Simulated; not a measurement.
# Cu2O (Cuprite) (Pn-3m): settings compared, part 3 of 3

Earlier steps stand in the parts before.

## (6) Single point, PBE

input.yaml

```yaml
crystal:
  lattice:
    - [4.26, 0.0, 0.0]
    - [0.0, 4.26, 0.0]
    - [0.0, 0.0, 4.26]
  atoms:
    - { symbol: Cu, position: [0.75, 0.25, 0.75] }
    - { symbol: Cu, position: [0.75, 0.75, 0.25] }
    - { symbol: Cu, position: [0.25, 0.75, 0.75] }
    - { symbol: Cu, position: [0.25, 0.25, 0.25] }
    - { symbol: O, position: [0.5, 0.5, 0.5] }
    - { symbol: O, position: [0.0, 0.0, 0.0] }
hamiltonian:
  xc: pbe
  pseudopotentials: { kind: paw }
kpoints:
  mp_grid: { grid: [6, 6, 6] }
scf:
  occupations: { method: gaussian, width: 0.02 }
output:
  forces: true
  stress: true
  eigenvalues: true
  write_density: true
  write_potential: true
  elf: true
  volumetric_format: npy
```

Potentials or basis: built-in PAW.

The run is started by

```console
> dft run input.yaml --threads 2 --pin off --max-ram 5632MiB --backend cpu --events-out ev --progress --plain --runs-dir out
```

The log of the run:

```text
Warning: RAYON_NUM_THREADS=2 ignored (pool sized by the plan → 2); use --threads N
Engine: dft, x86_64-unknown-linux-gnu
Pseudopotentials: kind: paw
Pseudopotential: Cu, paw, valence charge 19, recommended cutoff 420 eV (normal), Cu.paw
Pseudopotential: O, paw, valence charge 6, recommended cutoff 420 eV (normal), O.paw
Functional definition: PBE
  parameter kappa = 0.804
  parameter beta = 0.06672455060314922
  exchange = pbe_x(kappa = kappa, mu = beta*pi^2/3)
  correlation = pbe_c(beta = beta)
Crystal: 6 atoms, lattice volume = 77.309 Å³
Basis set: ecut = 420 eV, 1503 PW (Γ), exchange–correlation on 60×60×60 points (8 copies of the dense FFT grid, shifted against one another)
Bands: 53, of which v1, the nominal top of the filled ones, is band 44 counted from 1 (43 counted from 0)
Symmetry: 48 space group operations
Space group: Pn-3m (ITA 224), of the structure as read, at distance tolerance 4.3e-5 Å
k-points: 20 of 216
Non-local potential: Cu, projectors of the file, l = 0: 3, l = 1: 2, l = 2: 3, l = 3: 1
Non-local potential: O, projectors of the file, l = 0: 2, l = 1: 2, l = 2: 1
PAW form: soft (Blöchl's): semilocal exchange-correlation on the pseudo side does not see the compensation charge
PAW one-centre angular grid: Cu, 590 points (default); XC on 64 Gauss nodes
PAW one-centre angular grid: O, 110 points (default); XC on 64 Gauss nodes
Initial density: superposition of atomic densities (neutral atoms: chi_scale 0, normalization atom), corrected by the library's trained network
Initial wavefunctions: pseudopotential atomic-orbital guess
Functional: x = pbe(κ = 0.804, μ = 0.2195149727645171), c = pbe(β = 0.06672455060314922)
SCF iter   1: F=—  HF=-27632.968838 eV  |F-HF|=—  |Δ(HF+E_count)|=         —  Δρ=1.53e-3  dr2=9.90e-4  ethr=1.77e-3  ⟨swp⟩=6.2  Hψ=3657  notcnv=0
preconditioner: auto → Resta (q_TF=auto, 2.788 Å⁻¹)  ε∞=10.9  [insulator: Δε(μ)=0.536 eV  Ē_g=10.021 eV  σ=0.020 eV  W_gap=1.00  n_scr=26 (ndim 8)  ℏωp=31.6 eV  f_vac=0.023  D(μ)=0.00/eV (n_scr^D=0)  ε∞_Penn≈10.9]
SCF iter   2: F=—  HF=-27632.969821 eV  |F-HF|=—  |Δ(HF+E_count)|=   9.84e-4  Δρ=6.40e-4  dr2=2.09e-4  ethr=1.13e-6  ⟨swp⟩=3.0  Hψ=2190  notcnv=0  defer=22
SCF iter   3: F=—  HF=-27632.970030 eV  |F-HF|=—  |Δ(HF+E_count)|=   2.09e-4  Δρ=8.09e-4  dr2=2.96e-4  ethr=2.38e-7  ⟨swp⟩=2.0  Hψ=1826  notcnv=0  defer=22
SCF iter   4: F=—  HF=-27632.970026 eV  |F-HF|=—  |Δ(HF+E_count)|=   4.19e-6  Δρ=1.63e-4  dr2=1.44e-5  ethr=2.38e-7  ⟨swp⟩=2.0  Hψ=1401  notcnv=0  defer=22
SCF iter   5: F=—  HF=-27632.969865 eV  |F-HF|=—  |Δ(HF+E_count)|=   1.60e-4  Δρ=9.35e-5  dr2=7.28e-6  ethr=1.64e-8  ⟨swp⟩=2.0  Hψ=1558  notcnv=0  defer=22
SCF iter   6: F=—  HF=-27632.969865 eV  |F-HF|=—  |Δ(HF+E_count)|=   1.66e-7  Δρ=7.91e-5  dr2=2.74e-6  ethr=8.27e-9  ⟨swp⟩=2.0  Hψ=1519  notcnv=0  defer=22
SCF iter   7: F=-27632.969865 eV  HF=-27632.969864 eV  |F-HF|=7.37e-8  |Δ(HF+E_count)|=   5.75e-7  Δρ=1.28e-5  dr2=6.04e-8  ethr=1.14e-10  ⟨swp⟩=9.4  Hψ=7351  notcnv=0
SCF 1 converged in 7 iterations: F = -27632.969865 eV  dr2 = 6.04e-8
SCF converged after 7 iterations
Free energy (F): -27632.969865 eV
Harris-Foulkes:  -27632.969864 eV  (|F-HF|=7.37e-8)
Internal energy: -27632.969865 eV  (E = F + TS)
E sigma→0 (E₀):  -27632.969865 eV
Fermi energy:    11.266261 eV
--- Per-component energies (eV) ---
  E_band       = -1830.441071
  E_kinetic    = 1544.913504
  E_local      = -19739.528608  (includes V_loc(G=0)·N_el)
  E_nonlocal   = 1675.969815
  E_hartree    = 8615.992931
  E_xc         = -498.753183
  E_vxc        = -641.148212  (∫ρ·V_xc dr)
  E_paw        = -6981.311238  (= ΣΔE_a)
  E_vpaw       = -1902.669639  (= ΣTr[D̂ρ^β])
  E_aug_tail   = 0.006066  (compensation charges beyond the density's cutoff)
  E_ewald      = -12250.259150
  E_smearing   = -0.000000  (= −TS)
  E_closure    = 0.000000  (closes the sum)
  Σ components = -27632.969865   (vs F -27632.969865, Δ=0.00e0)
--- Forces (eV/Å), atoms counted from 1 ---
  atom   1  Cu     0.00000000    -0.00000000    -0.00000000
  atom   2  Cu     0.00000000    -0.00000000     0.00000000
  atom   3  Cu     0.00000000    -0.00000000     0.00000000
  atom   4  Cu     0.00000000    -0.00000000     0.00000000
  atom   5  O     -0.00000000     0.00000000     0.00000000
  atom   6  O      0.00000000    -0.00000000    -0.00000000
  max |Σ_I F_I| component: 4.63e-18 eV/Å
--- Stress (GPa, compression-positive) ---
        3.217961       0.000000       0.000000
        0.000000       3.217961       0.000000
        0.000000       0.000000       3.217961
  P = ⅓ Tr σ = 3.2180 GPa (32.180 kbar)
--- Band table (eV; the first three rows and the last of 20) ---
  k-point 0: bands = ["-101.0674", "-101.0660", "-101.0660", "-101.0660", "-58.6266", "-58.6123", "-58.6123", "-58.6123", "-58.3877", "-58.3877", "-58.3801", "-58.3801", "-58.3801", "-58.3767", "-58.3767", "-58.3767", "-9.2098", "-8.4590", "3.7047", "3.7047", "3.7047", "6.0991", "6.1480", "6.1480", "6.1480", "7.9757", "7.9757", "8.1042", "8.1042", "8.1042", "8.9876", "8.9876", "9.1011", "9.1011", "9.1011", "9.2415", "9.2415", "9.2415", "9.4441", "9.4441", "9.4441", "10.9989", "10.9989", "10.9989", "11.5328", "12.2115", "12.2115", "18.9105", "18.9105", "18.9105", "20.2743", "20.2743", "20.2743"]
  k-point 1: bands = ["-101.0673", "-101.0661", "-101.0660", "-101.0660", "-58.6256", "-58.6132", "-58.6123", "-58.6123", "-58.3872", "-58.3870", "-58.3806", "-58.3799", "-58.3799", "-58.3774", "-58.3768", "-58.3768", "-9.1588", "-8.5083", "3.7742", "3.8075", "3.8075", "5.5495", "5.8888", "5.8888", "6.5612", "8.0246", "8.1052", "8.1347", "8.2964", "8.2964", "8.9749", "9.0072", "9.0419", "9.1378", "9.1378", "9.1481", "9.2985", "9.2985", "9.3085", "9.4197", "9.4197", "10.1339", "10.9305", "10.9305", "11.7727", "12.6495", "13.1287", "18.4414", "18.7797", "18.7797", "18.9574", "19.6980", "19.6980"]
  k-point 2: bands = ["-101.0671", "-101.0664", "-101.0660", "-101.0660", "-58.6230", "-58.6158", "-58.6123", "-58.6123", "-58.3858", "-58.3850", "-58.3820", "-58.3795", "-58.3795", "-58.3795", "-58.3773", "-58.3773", "-9.0201", "-8.6440", "3.9915", "4.0834", "4.0834", "4.9161", "5.3764", "5.3764", "7.0164", "8.0082", "8.1749", "8.4099", "8.6178", "8.6178", "8.7881", "8.8610", "8.9453", "9.0610", "9.0887", "9.0887", "9.2151", "9.2603", "9.3451", "9.3451", "9.5930", "9.5930", "10.7475", "10.7475", "12.4247", "13.7306", "13.7342", "16.9927", "18.5183", "18.5183", "18.6360", "18.9418", "18.9418"]
  k-point 19: bands = ["-101.0665", "-101.0663", "-101.0663", "-101.0663", "-58.6271", "-58.6122", "-58.6122", "-58.6122", "-58.3870", "-58.3870", "-58.3870", "-58.3771", "-58.3771", "-58.3769", "-58.3769", "-58.3769", "-9.0299", "-8.5370", "3.8013", "3.8013", "3.8013", "5.2657", "5.2657", "5.2657", "7.7611", "7.7611", "7.7611", "8.4758", "8.4758", "8.7108", "8.7108", "8.7108", "9.0563", "9.0563", "9.0563", "9.2537", "9.2537", "9.2537", "9.3904", "9.3904", "10.0134", "10.4302", "10.4302", "10.4302", "13.4227", "13.4227", "13.4227", "15.8722", "15.8722", "15.8722", "18.0571", "18.6625", "24.8680"]
```

rho_z.tsv:

```text
# z_ang	rho[e/angstrom^3]
# format = dft-planar-average/11
# lattice	4.260000000	0.000000000	0.000000000
# lattice	0.000000000	4.260000000	0.000000000
# lattice	0.000000000	0.000000000	4.260000000
# sites	6
# site	29	3.195000000	1.065000000	3.195000000
# site	29	3.195000000	3.195000000	1.065000000
# site	29	1.065000000	3.195000000	3.195000000
# site	29	1.065000000	1.065000000	1.065000000
# site	8	2.130000000	2.130000000	2.130000000
# site	8	0.000000000	0.000000000	0.000000000
0.000000	4.943006e-1
0.142000	4.799827e-1
0.284000	4.588482e-1
0.426000	4.953890e-1
0.568000	7.013196e-1
0.710000	1.225256e0
[... 22 lines left out ...]
3.976000	4.588482e-1
4.118000	4.799827e-1
```

v_z.tsv:

```text
# z_ang	v_es[eV]	v_tot[eV]
# format = dft-planar-average/11
# xc	pbe
# density_cutoff_ev	1680
# datasets	Cu=:simpson_from_first_knot:soft	O=:simpson_from_first_knot:soft
# lattice	4.260000000	0.000000000	0.000000000
# lattice	0.000000000	4.260000000	0.000000000
# lattice	0.000000000	0.000000000	4.260000000
# sites	6
# site	29	3.195000000	1.065000000	3.195000000
# site	29	3.195000000	3.195000000	1.065000000
# site	29	1.065000000	3.195000000	3.195000000
# site	29	1.065000000	1.065000000	1.065000000
# site	8	2.130000000	2.130000000	2.130000000
# site	8	0.000000000	0.000000000	0.000000000
0.000000	8.801111e0	-1.151601e0
0.142000	8.698136e0	-1.323082e0
0.284000	8.120922e0	-2.074324e0
0.426000	6.851051e0	-3.563115e0
0.568000	5.259534e0	-5.387983e0
0.710000	3.668210e0	-7.237938e0
[... 22 lines left out ...]
3.976000	8.120922e0	-2.074324e0
4.118000	8.698136e0	-1.323082e0
```

It took 13 s on 2 threads of Intel Xeon at 2.50GHz (Skylake/Cascade Lake), shared host; peak memory 0.41 GiB.

Results:

- Free energy: -27632.9699 eV
- Pressure: 3.2 GPa
- Band gap on the k mesh: 0.53 eV, direct

Caveat: the pressure holds a Pulay correction of +0.4 GPa for the finite cutoff.

## (7) Summary

| task | level | cell | smearing | gap on the mesh (eV) | pressure (GPa) | relaxed volume (Å³/atom) |
| --- | --- | --- | --- | --- | --- | --- |
| relaxation of cell and atoms | BLYP+D4 | relaxed | fermi-dirac 0.05 eV | 0.65 | 0.0 | 12.98 |
| single point | PBE | as given | gaussian 0.015 eV | 0.53 | 3.2 | - |
| single point | RPBE | as given | gaussian 0.02 eV | 0.54 | 7.6 | - |
| relaxation of cell and atoms | PBE+D4 | relaxed | tetrahedron | 0.54 | 0.0 | 12.82 |
| single point | PBE | as given | gaussian 0.02 eV | 0.53 | 3.2 | - |

Alike in all rows: potentials or basis built-in PAW; no spin polarisation; k mesh 6 × 6 × 6; cutoff (eV) 420.

On the cell as given the gap runs from 0.53 eV (PBE) to 0.54 eV (RPBE). The pressure there spans 3.2 GPa (PBE) to 7.6 GPa (RPBE); a positive pressure means that this level wants a larger cell, a negative one a smaller.

Caveats: the plane-wave basis is chosen anew once the cell has moved, so the energies of steps on either side of that aren't comparable (some runs); the PAW data sets come from PBE, with cores solved anew for the run's functional, which leaves a small shift of forces and pressure (some runs); with tetrahedron occupations forces and stress needn't match the slope of the energy (some runs).

Absolute energies hang on the potentials; compare differences alone.

## (8) Comparison with measurements

Step 3. Against the measured gap of Cu2O, 2.17 eV (direct; quoted in “Importance of surface oxygen vacancies for ultrafast hot carrier relaxation and transport in Cu2O”, 2021, arxiv:2103.03167), the calculated 0.53 eV is off by -1.64 eV. So large a miss can be the level of theory's own, or it may mean another phase, state or a wrong row. The value is that of PBE on a finite k mesh, which can miss the band edges, without temperature or zero-point motion. Semilocal functionals fall short of measured gaps as a rule.

Step 4. Measured gap of Cu2O: 2.17 eV (direct; quoted in “Importance of surface oxygen vacancies for ultrafast hot carrier relaxation and transport in Cu2O”, 2021, arxiv:2103.03167). This calculation gives 0.54 eV (-1.63 eV). So large a miss can be the level of theory's own, or it may mean another phase, state or a wrong row. The value is that of RPBE on a finite k mesh, which can miss the band edges, without temperature or zero-point motion. Semilocal functionals fall short of measured gaps as a rule.

Step 6. A measured gap of Cu2O is 2.17 eV (direct; quoted in “Importance of surface oxygen vacancies for ultrafast hot carrier relaxation and transport in Cu2O”, 2021, arxiv:2103.03167); the calculated 0.53 eV misses it by -1.64 eV. So large a miss can be the level of theory's own, or it may mean another phase, state or a wrong row. The value is that of PBE on a finite k mesh, which can miss the band edges, without temperature or zero-point motion. Semilocal functionals fall short of measured gaps as a rule.
